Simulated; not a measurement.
Crystal: SnAs.

```
Sn As
1.0
     0.00000    2.84050    2.84050
     2.84050    0.00000    2.84050
     2.84050    2.84050    0.00000
Sn As
1 1
Cartesian
  0.0000 0.0000 0.0000
  2.8405 2.8405 2.8405
```

```yaml
Program: an electronic-structure code
Task: relaxation of cell and atoms
Functional: BLYP
Potentials_or_basis: all-electron LAPW, scalar-relativistic
Basis_error_allowed: 0.001 eV/atom
k_mesh: 8 × 8 × 8
Occupations: fermi-dirac, width 0.05 eV
Spin: no spin polarisation
```

At the start: volume 22.92 Å³/atom.

**Question.** Where does the relaxation end?

**Answer.** Over 4 steps the energy falls by 100.4 meV/atom and the volume is 26.51 Å³/atom (+15.7 %); space group Fm-3m (No. 225, to 0.05 Å).

Step by step:
| step | energy change (eV) | largest force (eV/Å) | volume (Å³) |
| --- | --- | --- | --- |
| 1 | 0.0000 | 0.0000 | 45.84 |
| 2 | -0.2006 | 0.0000 | 52.87 |
| 3 | -0.2007 | 0.0000 | 53.02 |
| 4 | -0.2007 | 0.0000 | 53.02 |

Final structure:
```
CELL_PARAMETERS angstrom
0.00000 2.98174 2.98174
2.98174 0.00000 2.98174
2.98174 2.98174 0.00000
ATOMIC_POSITIONS crystal
Sn 0.00000 0.00000 0.00000
As 0.50000 0.50000 0.50000
```

Caveat: the volume moved by over 15 %; the volume moved by +16 % from the deposited cell, more than functionals usually miss.

The BLYP cell relaxation behind this (2 atoms in its input) needed 18 s (wall time) on one thread of Arm Neoverse V2, with a peak memory of 0.32 GiB. Command: `dft run input.yaml --threads 1 --pin off --max-ram 3072MiB --backend cpu --events-out ev --progress --plain --runs-dir out`. The host was shared with other jobs. The program was a development build.
